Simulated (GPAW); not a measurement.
# AlPt (Pm-3m) in GPAW: a series of runs

Runs on AlPt. Level: PBE. Tasks: energy-loss spectrum.

Everything below comes from runs of GPAW 26.7.0. Logs are shortened: lines on timing, memory, paths and dates and some standing lists are left out, and cuts for length are marked. The log counts tension as positive stress, the text compression.

### 1 Starting point

Symmetry: Pm-3m, No. 221, cubic system. The conventional cell has a = 3.112 Å, b = 3.112 Å, c = 3.112 Å, α = 90.00°, β = 90.00°, γ = 90.00°. Pt (site symmetry m-3m) is surrounded by 8 Al at 2.70 Å. Around Al (site symmetry m-3m) lie 8 Pt at 2.70 Å.

Measurements of this composition are mostly on another form, of space group No. 198.

### 2 Energy-loss spectrum, PBE

The input, run.py:

```python
import numpy as np
from ase import Atoms
from ase.dft.bandgap import bandgap
from ase.io import write
from gpaw import GPAW, PW
from gpaw.response.df import DielectricFunction

atoms = Atoms(['Pt', 'Al'],
              cell=[[3.1120204112, 0.0, 0.0],
                    [0.0, 3.1120204112, 0.0],
                    [0.0, 0.0, 3.1120204112]],
              scaled_positions=[[0.5, 0.5, 0.5],
                                [0.0, 0.0, 0.0]],
              pbc=True)

calc = GPAW(mode=PW(450),
            xc='PBE',
            kpts={'size': (7, 7, 7), 'gamma': True},
            occupations={'name': 'fermi-dirac', 'width': 0.05},
            nbands=20,
            convergence={'density': 1e-06},
            maxiter=150,
            txt='gpaw.txt')
atoms.calc = calc
energy = atoms.get_potential_energy()
calc.write('gs.gpw')
write('result.traj', atoms)
print(f'Energy: {energy:.6f} eV')
print('Fermi level:', round(calc.get_fermi_level(), 4), 'eV')
print(f'Gap: {bandgap(calc)[0]:.4f} eV, direct: {bandgap(calc, direct=True)[0]:.4f} eV')

dense = calc.fixed_density(kpts={'size': (22, 22, 22), 'gamma': True},
                           nbands=48, convergence={'bands': 42, 'eigenstates': 1e-7},
                           update_fermi_level=True, txt='dense.txt')
dense.write('dense.gpw', mode='all')

df = DielectricFunction('dense.gpw', frequencies={'type': 'nonlinear', 'domega0': 0.05, 'omega2': 10},
                        eta=0.2, ecut=50, nbands=42, txt='df.txt')
for i, q_c in enumerate([[0.2272727273, 0.2272727273, 0.2272727273], [0.4090909091, 0.4090909091, 0.4090909091]]):
    eels0, eels = df.get_eels_spectrum(xc='RPA', q_c=q_c, filename=f'eels_{i}.csv')
    q = np.linalg.norm(2 * np.pi * np.array(q_c) @ atoms.cell.reciprocal())
    w = df.get_frequencies()
    print(f'|q| = {q:.4f} 1/A: loss peak at {w[eels[w < 45].argmax()]:.3f} eV (below 45 eV)')
```

Potentials or basis: GPAW PAW data sets (gpaw-data 1.2.1), pw.

On the command line:

```bash
OMP_NUM_THREADS=1 python run.py
```

gpaw.txt:

```text
__  _  _
 | _ |_)|_||  |
 |__||  | ||/\| - 26.7.0

Input parameters:
  mode=PW(ecut=450.00000000000006),
  convergence={'density': 1e-06},
  kpts=MonkhorstPack(size=(7, 7, 7), gamma=True),
  maxiter=150,
  nbands=20,
  occupations=Occupations(name='fermi-dirac', width=0.05),
  xc=XC(name='PBE')

Diagonalizing LCAO Hamiltonian
Converting LCAO to pw mode
   .-------.
  /|       |
 * |       |
 | |  Pt   |
 | .-------.
 |/       /
 Al------*

Atoms  # Å, Bohr magnetons
|   | symbol |        x |        y |        z |    initial magnetic moments |
|---|--------|----------|----------|----------|-----------------------------|
| 0 |     Pt | 1.556010 | 1.556010 | 1.556010 | ( 0.0000,  0.0000,  0.0000) |
| 1 |     Al | 0.000000 | 0.000000 | 0.000000 | ( 0.0000,  0.0000,  0.0000) |

Unit cell  # Å
| periodic |        x |        y |        z |  lengths |    angles |
|----------|----------|----------|----------|----------|-----------|
|      yes | 3.112020 | 0.000000 | 0.000000 | 3.112020 | 90.000000 |
|      yes | 0.000000 | 3.112020 | 0.000000 | 3.112020 | 90.000000 |
|      yes | 0.000000 | 0.000000 | 3.112020 | 3.112020 | 90.000000 |

Number of symmetries: 48
Symmetry operations  # r_c * U_cc + t_c -> r_c
|    | kind |            matrix            |
|----|------|------------------------------|
|  0 |  E   |  1, 0, 0,  0, 1, 0,  0, 0, 1 |
|  1 |  σ   |  1, 0, 0,  0, 1, 0,  0, 0,-1 |
|  2 |  σ   |  1, 0, 0,  0, 0, 1,  0, 1, 0 |
|  3 |  C4  |  1, 0, 0,  0, 0, 1,  0,-1, 0 |
|  4 |  C4  |  1, 0, 0,  0, 0,-1,  0, 1, 0 |
|  5 |  σ   |  1, 0, 0,  0, 0,-1,  0,-1, 0 |
|  6 |  σ   |  1, 0, 0,  0,-1, 0,  0, 0, 1 |
|  7 |  C2  |  1, 0, 0,  0,-1, 0,  0, 0,-1 |
|  8 |  σ   |  0, 1, 0,  1, 0, 0,  0, 0, 1 |
|  9 |  C2  |  0, 1, 0,  1, 0, 0,  0, 0,-1 |
| 10 |  C3  |  0, 1, 0,  0, 0, 1,  1, 0, 0 |
| 11 |  S6  |  0, 1, 0,  0, 0, 1, -1, 0, 0 |
| 12 |  S6  |  0, 1, 0,  0, 0,-1,  1, 0, 0 |
| 13 |  C3  |  0, 1, 0,  0, 0,-1, -1, 0, 0 |
| 14 |  C4  |  0, 1, 0, -1, 0, 0,  0, 0, 1 |
| 15 |  S4  |  0, 1, 0, -1, 0, 0,  0, 0,-1 |
| 16 |  C3  |  0, 0, 1,  1, 0, 0,  0, 1, 0 |
| 17 |  S6  |  0, 0, 1,  1, 0, 0,  0,-1, 0 |
| 18 |  σ   |  0, 0, 1,  0, 1, 0,  1, 0, 0 |
| 19 |  C4  |  0, 0, 1,  0, 1, 0, -1, 0, 0 |
| 20 |  C2  |  0, 0, 1,  0,-1, 0,  1, 0, 0 |
| 21 |  S4  |  0, 0, 1,  0,-1, 0, -1, 0, 0 |
| 22 |  S6  |  0, 0, 1, -1, 0, 0,  0, 1, 0 |
| 23 |  C3  |  0, 0, 1, -1, 0, 0,  0,-1, 0 |
| 24 |  S6  |  0, 0,-1,  1, 0, 0,  0, 1, 0 |
| 25 |  C3  |  0, 0,-1,  1, 0, 0,  0,-1, 0 |
| 26 |  C4  |  0, 0,-1,  0, 1, 0,  1, 0, 0 |
| 27 |  σ   |  0, 0,-1,  0, 1, 0, -1, 0, 0 |
| 28 |  S4  |  0, 0,-1,  0,-1, 0,  1, 0, 0 |
| 29 |  C2  |  0, 0,-1,  0,-1, 0, -1, 0, 0 |
| 30 |  C3  |  0, 0,-1, -1, 0, 0,  0, 1, 0 |
| 31 |  S6  |  0, 0,-1, -1, 0, 0,  0,-1, 0 |
| 32 |  C4  |  0,-1, 0,  1, 0, 0,  0, 0, 1 |
| 33 |  S4  |  0,-1, 0,  1, 0, 0,  0, 0,-1 |
| 34 |  S6  |  0,-1, 0,  0, 0, 1,  1, 0, 0 |
| 35 |  C3  |  0,-1, 0,  0, 0, 1, -1, 0, 0 |
| 36 |  C3  |  0,-1, 0,  0, 0,-1,  1, 0, 0 |
| 37 |  S6  |  0,-1, 0,  0, 0,-1, -1, 0, 0 |
| 38 |  σ   |  0,-1, 0, -1, 0, 0,  0, 0, 1 |
| 39 |  C2  |  0,-1, 0, -1, 0, 0,  0, 0,-1 |
| 40 |  σ   | -1, 0, 0,  0, 1, 0,  0, 0, 1 |
| 41 |  C2  | -1, 0, 0,  0, 1, 0,  0, 0,-1 |
| 42 |  C2  | -1, 0, 0,  0, 0, 1,  0, 1, 0 |
| 43 |  S4  | -1, 0, 0,  0, 0, 1,  0,-1, 0 |
| 44 |  S4  | -1, 0, 0,  0, 0,-1,  0, 1, 0 |
| 45 |  C2  | -1, 0, 0,  0, 0,-1,  0,-1, 0 |
| 46 |  C2  | -1, 0, 0,  0,-1, 0,  0, 0, 1 |
| 47 |  i   | -1, 0, 0,  0,-1, 0,  0, 0,-1 |

BZ-sampling:
  Number of BZ points: 343
  Number of IBZ points: 20

  Monkhorst-Pack size: [7, 7, 7]
  Monkhorst-Pack shift: [0, 0, 0]

K-points  # in reciprocal-cell coordinates
|     |                                coordinates |     weight |
|-----|--------------------------------------------|------------|
|   0 | (  0.00000000,   0.00000000,   0.00000000) | 0.00291545 |
|   1 | (  0.14285714,   0.00000000,   0.00000000) | 0.01749271 |
|   2 | (  0.14285714,   0.14285714,   0.00000000) | 0.03498542 |
|   3 | (  0.14285714,   0.14285714,   0.14285714) | 0.02332362 |
|   4 | (  0.28571429,   0.00000000,   0.00000000) | 0.01749271 |
|   5 | (  0.28571429,   0.14285714,   0.00000000) | 0.06997085 |
|   6 | (  0.28571429,   0.14285714,   0.14285714) | 0.06997085 |
|   7 | (  0.28571429,   0.28571429,   0.00000000) | 0.03498542 |
|   8 | (  0.28571429,   0.28571429,   0.14285714) | 0.06997085 |
|   9 | (  0.28571429,   0.28571429,   0.28571429) | 0.02332362 |
| ... |                                            |            |
|  19 | (  0.42857143,   0.42857143,   0.42857143) | 0.02332362 |

Plane wave coefficients: 669
Cutoff: 450.00000000000006 eV

Spin-components: 1 (collinear spins)
Bands:           20
Projectors:      11
Spin-degeneracy: 2
Datatype:        complex128

Parallelization:
  kpt:    1
  domain: 1
  band:   1

Density:
  Valence electrons: 19.0
  Components: 1
  Grid points: [16 16 16]
  Charge: 0.0  # |e|

Potential:
  Grid points: [16 16 16]

species:
  Pt:
    name:    Platinum
    Z:       78.0
    valence: 16
    core:    62
    charge:  0.0  # [|e|]
    compensation charges:
      type: gauss
      rc: 0.41  # [Å]
      lmax: 2
    cutoffs:
      filter: 2.26  # [Å]
      core: 2.26  # [Å]
    projectors
    | kind |    occ | energy [eV] | rcut [Å] |
    |------|--------|-------------|----------|
    |   6s |  1.000 |      -5.628 |    1.307 |
    |   5p |  6.000 |     -56.051 |    1.371 |
    |   6p |  0.000 |      -0.845 |    1.371 |
    |   5d |  9.000 |      -6.153 |    1.307 |
    |    s |        |      21.583 |    1.307 |
    |    d |        |      21.058 |    1.307 |

    Using partial waves for Pt as LCAO basis

  Al:
    name:    Aluminium
    Z:       13.0
    valence: 3
    core:    10
    charge:  0.0  # [|e|]
    compensation charges:
      type: gauss
      rc: 0.34  # [Å]
      lmax: 2
    cutoffs:
      filter: 1.91  # [Å]
      core: 2.36  # [Å]
    projectors
    | kind |    occ | energy [eV] | rcut [Å] |
    |------|--------|-------------|----------|
    |   3s |  2.000 |      -7.753 |    1.085 |
    |   3p |  1.000 |      -2.712 |    1.085 |
    |    s |        |      19.459 |    1.085 |
    |    p |        |      24.499 |    1.085 |
    |    d |        |       0.000 |    1.085 |

    Using partial waves for Al as LCAO basis

Reference energy: -506978.786032  # eV

eigensolver:
  PPCG
  Converge bands: occupied
  niter=2

density mixing:
  MSR1-Mixer
  Pratt-step length: 0.05
  Maximum mixing coefficient: 0.75
  Old densities: 10
  SVD Regularization: 0.005
  Good broyden scale: 1.0
  Trust region scale: 1.0
  Backstep threshold: 4.0
  History deletion threshold: 6.0
  Fourier metric: weight=20.0, sigma=0.015

occupation numbers:
  Fermi-Dirac:
    width: 0.0500  # eV

poisson solver:
  ecut: 3600.0000000000005  # eV

xc functional:
  name: PBE with 2 nearest neighbor stencil

convergence criteria:
- Maximum integral of absolute [dens]ity change: 1e-06 electrons / valence electron
- Maximum [total energy] change in last 3 cyles: 0.0005 eV / valence electron
- Maximum integral of absolute [eigenst]ate change: 4e-08 eV^2 / valence electron
maximum number of iterations: 150

SCF iterations
|iter     | |      energy | eigst |  dens |
|---------|-|-------------|-------|-------|
|iter:   1| |  -12.599127 | +0.30 |       |
|iter:   2| |  -12.426121 | -2.57 | -1.07 |
|iter:   3| |  -12.002620 | -1.95 | -1.13 |
|iter:   4| |  -11.989348 | -3.14 | -1.73 |
|iter:   5| |  -11.987715 | -3.30 | -2.01 |
|iter:   6| |  -11.988098c| -4.44 | -2.76 |
|iter:   7| |  -11.988143c| -5.38 | -3.36 |
|iter:   8| |  -11.988144c| -7.29 | -4.06 |
|iter:   9| |  -11.988144c| -7.57c| -4.37 |
|iter:  10| |  -11.988144c| -9.03c| -5.94 |
|iter:  11| |  -11.988144c| -9.67c| -6.37c|

Converged in 11 steps
Energy contributions relative to reference atoms: (reference = -506978.786032)

Energy contributions:
  Kinetic:          -5.328197
  Coulomb:           4.553531
  Zero:             -0.503162
  External:          0.000000
  Xc:              -10.708428
  Entropy:          -0.003776
  Spinorbit:         0.000000
  ----------------------------
  Free energy:     -11.990032
  Extrapolated:    -11.988144

dipole moment: (-5.313085, -5.313085, -5.313085)  # |e|*Ang

Fermi level: 10.601
Eigenvalues  # (at kpt = [0.000, 0.000, 0.000])
| band index |      eig [eV] | occ [0-2] |
|------------|---------------|-----------|
|          0 |       -42.669 |     2.000 |
|          1 |       -42.669 |     2.000 |
|          2 |       -42.669 |     2.000 |
|          3 |        -0.881 |     2.000 |
|          4 |         5.027 |     2.000 |
|          5 |         5.027 |     2.000 |
[... 9 lines left out ...]
|         15 |        28.472 |     0.000 |
|         16 |        28.472 |     0.000 |
|        ... |               |           |
|         19 |        29.455 |     0.000 |

No gap
No difference between direct/indirect transitions
# Writing to gs.gpw (mode='')
```

Run time: 5.2 min. Hardware: 1 thread of Arm Neoverse V1, shared host; peak memory 0.53 GiB.

Results:

```
Free energy            : -11.9900 eV
Band gap on the k mesh : none (metal or under the smearing width)
```

Caveat: the highest transitions drop out of the frequency grid; the Lanczos chain is short for so many electrons, so humps in the spectrum may be artefacts. Spin-orbit coupling is left out, which matters for the levels of Pt.

### 3 Energy-loss spectrum, PBE

This run uses another cell than the first one, of 15.66 Å³/atom, 1.039 times its volume.

Changes to run.py since step 2:

```diff
@@ -8,5 +8,5 @@
 atoms = Atoms(['Pt', 'Al'],
-              cell=[[3.1120204112, 0.0, 0.0],
-                    [0.0, 3.1120204112, 0.0],
-                    [0.0, 0.0, 3.1120204112]],
+              cell=[[3.1521799427, 0.0, 0.0],
+                    [0.0, 3.1521799427, 0.0],
+                    [0.0, 0.0, 3.1521799427]],
               scaled_positions=[[0.5, 0.5, 0.5],
```

Potentials or basis: GPAW PAW data sets (gpaw-data 1.2.1), pw.

On the command line:

```bash
OMP_NUM_THREADS=1 python run.py
```

gpaw.txt:

```text
__  _  _
 | _ |_)|_||  |
 |__||  | ||/\| - 26.7.0

Input parameters:
  mode=PW(ecut=450.00000000000006),
  convergence={'density': 1e-06},
  kpts=MonkhorstPack(size=(7, 7, 7), gamma=True),
  maxiter=150,
  nbands=20,
  occupations=Occupations(name='fermi-dirac', width=0.05),
  xc=XC(name='PBE')

Diagonalizing LCAO Hamiltonian
Converting LCAO to pw mode
   .-------.
  /|       |
 * |       |
 | |  Pt   |
 | .-------.
 |/       /
 Al------*

Atoms  # Å, Bohr magnetons
|   | symbol |        x |        y |        z |    initial magnetic moments |
|---|--------|----------|----------|----------|-----------------------------|
| 0 |     Pt | 1.576090 | 1.576090 | 1.576090 | ( 0.0000,  0.0000,  0.0000) |
| 1 |     Al | 0.000000 | 0.000000 | 0.000000 | ( 0.0000,  0.0000,  0.0000) |

Unit cell  # Å
| periodic |        x |        y |        z |  lengths |    angles |
[... 189 lines left out ...]
SCF iterations
|iter     | |      energy | eigst |  dens |
|---------|-|-------------|-------|-------|
|iter:   1| |  -12.523240 | +0.27 |       |
|iter:   2| |  -12.357269 | -2.57 | -1.07 |
|iter:   3| |  -11.956147 | -1.96 | -1.13 |
|iter:   4| |  -11.941864 | -3.14 | -1.72 |
|iter:   5| |  -11.939849 | -3.32 | -1.99 |
|iter:   6| |  -11.940212c| -4.42 | -2.73 |
|iter:   7| |  -11.940252c| -5.43 | -3.36 |
|iter:   8| |  -11.940252c| -7.30 | -4.05 |
|iter:   9| |  -11.940253c| -7.57c| -4.37 |
|iter:  10| |  -11.940253c| -9.00c| -5.87 |
|iter:  11| |  -11.940253c| -9.66c| -6.39c|

Converged in 11 steps
Energy contributions relative to reference atoms: (reference = -506978.786032)

Energy contributions:
  Kinetic:         -10.494851
  Coulomb:           8.866821
  Zero:             -0.501844
  External:          0.000000
  Xc:               -9.808348
  Entropy:          -0.004060
  Spinorbit:         0.000000
  ----------------------------
  Free energy:     -11.942283
  Extrapolated:    -11.940253

dipole moment: (-5.384192, -5.384192, -5.384192)  # |e|*Ang

Fermi level: 9.999
Eigenvalues  # (at kpt = [0.000, 0.000, 0.000])
| band index |      eig [eV] | occ [0-2] |
|------------|---------------|-----------|
|          0 |       -43.116 |     2.000 |
|          1 |       -43.116 |     2.000 |
|          2 |       -43.116 |     2.000 |
|          3 |        -1.105 |     2.000 |
|          4 |         4.737 |     2.000 |
|          5 |         4.737 |     2.000 |
[... 9 lines left out ...]
|         15 |        27.728 |     0.000 |
|         16 |        27.728 |     0.000 |
|        ... |               |           |
|         19 |        28.510 |     0.000 |

No gap
No difference between direct/indirect transitions
# Writing to gs.gpw (mode='')
```

stdout:

```text
Energy: -11.940253 eV
Fermi level: 9.9994 eV
Gap: 0.0000 eV, direct: 0.0000 eV
|q| = 0.7847 1/A: loss peak at 23.467 eV (below 45 eV)
|q| = 1.4124 1/A: loss peak at 24.460 eV (below 45 eV)
```

It took 5.4 min on 1 thread of Arm Neoverse V1, shared host; peak memory 0.54 GiB.

Results:

| Property | Result |
| --- | --- |
| Free energy | -11.9423 eV |
| Band gap on the k mesh | none (metal or under the smearing width) |

Caveat: the highest transitions drop out of the frequency grid; the Lanczos chain is short for so many electrons, so humps in the spectrum may be artefacts.
